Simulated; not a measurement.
Runs of the program on Te2Mo. The cell holds a slab with vacuum, 12 atoms: a = 3.561 Å, b = 3.561 Å, c = 38.990 Å, α = 90.00°, β = 90.00°, γ = 120.00°.

```csv
task,level,cell,smearing,points for each segment of the path,gap on the mesh (eV),relaxed volume (Å³/atom),largest force (eV/Å)
single point,PBE,as given,gaussian 0.012 eV,-,1.00,-,0.22
band structure,revPBE,as given,fermi-dirac 0.05 eV,10,1.00,-,(c)
relaxation of cell and atoms,BLYP,relaxed,fermi-dirac 0.05 eV,-,0.86,(b),0.01
relaxation of cell and atoms,RPBE,relaxed,fermi-dirac 0.05 eV,-,(a),40.00,-
relaxation of cell and atoms,PBE+D4,relaxed,fermi-dirac 0.05 eV,-,0.76,32.50,0.01
```

Alike in all rows: potentials or basis built-in PAW; no spin polarisation; k mesh 9 × 9 × 1; cutoff (eV) 420.

Task: Estimate the missing entries.

Result: (a) 1.01; (b) 41.21; (c) 0.34.

Caveats: spin-orbit coupling is left out, which moves the levels of the heavy elements; odd divisions of the mesh miss points on the zone boundary, where band edges often lie, so the gap on the mesh can be too wide (some runs); the PAW data sets come from PBE, with cores solved anew for the run's functional, which leaves a small shift of forces and pressure (some runs); the plane-wave basis is chosen anew once the cell has moved, so the energies of steps on either side of that aren't comparable (some runs); without dispersion, layers of such crystals drift apart on relaxing, which shifts levels and gaps (some runs); volumes and pressures include the vacuum (some runs); the volume moved by over 15 % (some runs).

A k mesh can miss the band edges, and the runs leave out spin-orbit coupling on Mo, Te.

Wall time of the runs with 12 atoms in the input: PBE single point, 9.7 s; revPBE band structure, 55 s; PBE+D4 cell relaxation, 77 s; RPBE cell relaxation, 5.3 min; BLYP cell relaxation, 6.4 min. They ran on 4 threads of Arm Neoverse V1 or Arm Neoverse V2. Launch command: `dft run input.yaml --threads 4 --pin off --max-ram 11264MiB --backend cpu --events-out ev --progress --plain --runs-dir out`. Each time covers all that its run computed. The hosts were shared, and the program was a development build.
